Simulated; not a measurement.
The system is MgO2.

```
CELL_PARAMETERS angstrom
4.82861 0.00000 0.00000
0.00000 4.82861 0.00000
0.00000 0.00000 4.82861
ATOMIC_POSITIONS crystal
Mg 0.00000 0.00000 0.00000
Mg 0.50000 0.00000 0.50000
Mg 0.50000 0.50000 0.00000
Mg 0.00000 0.50000 0.50000
O 0.58942 0.91058 0.08942
O 0.91058 0.08942 0.58942
O 0.08942 0.58942 0.91058
O 0.41058 0.41058 0.41058
O 0.58942 0.58942 0.58942
O 0.91058 0.41058 0.08942
O 0.08942 0.91058 0.41058
O 0.41058 0.08942 0.91058
```

The cell is a database's computed one.

Base run:

| Property | Result |
| --- | --- |
| Program | unnamed code |
| Functional | LDA |
| Potentials or basis | built-in PAW |
| Cutoff | 420 eV (not typed: the program's choice for these potentials) |
| k mesh | 6 × 6 × 6 |
| Occupations | fermi-dirac, width 0.05 eV |
| Spin | no spin polarisation |

Its results: band gap on the k mesh 3.80 eV, indirect (least direct gap 3.93 eV); pressure -5.8 GPa; largest force 0.570 eV/Å.

Q: The run is repeated on the same cell with these changes: functional from LDA to PBE. What comes out?

A: Band gap on the k mesh 3.98 eV, indirect (least direct gap 4.11 eV); pressure 5.6 GPa; largest force 0.081 eV/Å.

PBE binds less tightly than LDA, so the same cell stands under more pressure.

Caveats: the PAW data sets come from PBE, with cores solved anew for the run's functional, which leaves a small shift of forces and pressure (some runs).

Wall times with 12 atoms in the input: LDA band structure, 10 s on 4 threads; PBE band structure, 12 s on 2 threads. They ran on Arm Neoverse V2. Launch command of the longer: `dft run input.yaml --threads 2 --pin off --max-ram 5120MiB --backend cpu --events-out ev --progress --plain --runs-dir out`. The times give a sense of scale, and aren't a controlled comparison. The hosts were shared, and the program was a development build.
